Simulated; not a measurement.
Take a crystal in which Ba has been replaced by Sr on all its sites, with the cell rescaled by a rough guess (in some cases also distorted within its space group) and nothing relaxed:

```
CELL_PARAMETERS angstrom
1.94741 1.12434 7.20850
-1.94741 1.12434 7.20850
0.00000 -2.24868 7.20850
ATOMIC_POSITIONS crystal
Sr 0.23146 0.23146 0.23146
Sr 0.76854 0.76854 0.76854
N 0.50000 0.50000 0.50000
Cl 0.00000 0.00000 0.00000
```

Computed with an electronic-structure code, DFT PBE, scalar-relativistic, plane waves, PAW.

Cutoff 420 eV; k points 9×9×9 on the computed 4-atom cell (Γ-centred); Gaussian smearing, width 0.02 eV; no spin polarisation.

Question: Will this cell want to expand or contract, and how hard?

Answer: The pressure is -0.9 GPa (positive in compression), so the cell would contract.

Question: Is it a metal on this mesh?

Answer: No: the gap is 1.75 eV, the least direct gap 1.84 eV.

Question: What is its energy against the elements in their standard states?

Answer: -1.429 eV/atom at this unrelaxed geometry, with the elements in the same functional.

An odd mesh misses points on the zone edge, so a gap read on it can be too wide.

Cost: 4 timed runs behind this took 2.9 to 5.9 s of wall time each, on one thread (processor not recorded). Among them: PBE single point, 5.5 s. The program was a development build.
